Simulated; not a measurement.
Level of theory: DFT PBE, scalar-relativistic, plane waves, PAW. Settings: cutoff 420 eV, Γ-centred meshes no coarser than 0.19 Å⁻¹ for metals and 0.3 Å⁻¹ for insulators (2π included), Gaussian smearing.

Temperature and zero-point effects are left out. Only the structures computed here compete, so a lower one can exist. The k mesh leaves about 4 meV/atom of noise in metals. Spin–orbit coupling is left out. No run is spin-polarised.

5 distinct structures were compared, and only named types are asked about.

(1) Which is lower for BiBr3, the BiF3 (D0_3) or the Cu3Au (L1_2) structure, and by how much?

Answers

(1) The BiF3 (D0_3) structure, by 175 meV/atom. It takes 26.5 Å³/atom against 27.1.

Timing: 8 of the runs behind this (PBE cell relaxation) took 11 s to 6.9 min of wall time each (median 27 s), on 1 to 4 threads of various AMD EPYC, Arm Neoverse and Intel Xeon processors (where recorded). Some shared hosts; development build.
